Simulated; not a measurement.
# Calculated quadrupolar parameters for WO3

The cell is a COD entry whose atoms were relaxed with PBE, the cell held.

```
CELL_PARAMETERS angstrom
5.26100 0.00000 0.00000
0.00000 5.12800 0.00000
-0.27365 0.00000 7.64510
ATOMIC_POSITIONS crystal
W 0.25497 0.26304 0.28627
W 0.74503 0.76304 0.21373
W 0.74503 0.73696 0.71373
W 0.25497 0.23696 0.78627
O 0.95841 0.04434 0.20827
O 0.04159 0.54434 0.29173
O 0.04159 0.95566 0.79173
O 0.95841 0.45566 0.70827
O 0.44943 0.95420 0.20838
O 0.55057 0.45420 0.29162
O 0.55057 0.04580 0.79162
O 0.44943 0.54580 0.70838
O 0.25187 0.33430 0.00768
O 0.74813 0.83430 0.49232
O 0.74813 0.66570 0.99232
O 0.25187 0.16570 0.50768
```

Atom numbers follow the list; atoms alike are taken as one site, whose name carries the number of the first.

The numbers come from a DFT calculation (PBE, plane waves and PAW, scalar-relativistic, 420 eV cutoff, Γ-centred 4×4×3 k-points, Fermi–Dirac smearing 0.02 eV).

V_zz is the principal component of the electric field gradient with the largest magnitude, η = (V_xx − V_yy)/V_zz and C_Q = eQV_zz/h. Directions are in the Cartesian axes of the cell vectors above, for the atom listed; none is given where the gradient is under 0.02 or η is above 0.95.

```json
{"site": "W", "first atom": "1", "first shell": "6 O at 1.77–2.16 Å", "V_zz (10²¹ V/m²)": "14.67", "η": "0.37", "direction of V_zz (x, y, z)": "0.07 0.13 0.99"}
{"site": "O5", "first atom": "5", "first shell": "2 W at 1.83–2.00 Å, angle 156°", "V_zz (10²¹ V/m²)": "3.84", "η": "0.42", "direction of V_zz (x, y, z)": "0.73 0.69 -0.03"}
{"site": "O9", "first atom": "9", "first shell": "2 W at 1.84–1.99 Å, angle 150°", "V_zz (10²¹ V/m²)": "4.32", "η": "0.12", "direction of V_zz (x, y, z)": "-0.63 0.77 -0.06"}
{"site": "O13", "first atom": "13", "first shell": "2 W at 1.77–2.16 Å, angle 154°", "V_zz (10²¹ V/m²)": "2.56", "η": "0.18", "direction of V_zz (x, y, z)": "0.03 -0.31 0.95"}
```

At O5 V_zz points along the shorter of its two bonds, to W (within 9°). At O13 V_zz points along the longer of its two bonds, to W (within 9°).

At this cell the principal stresses reach 5 GPa in size with PBE, which can matter for small gradients. Without spin–orbit coupling the gradients at and beside W can be off by some per cent, at some sites by more.

The relaxation (7 steps) took 99 s of wall time (99 s of CPU time) and 0.6 GiB at its peak, on 1 thread of Arm Neoverse V2 (aarch64; 8 cores open to the job, memory cap 3.0 GiB, no GPU), a shared host with a load of 0.4 a core.
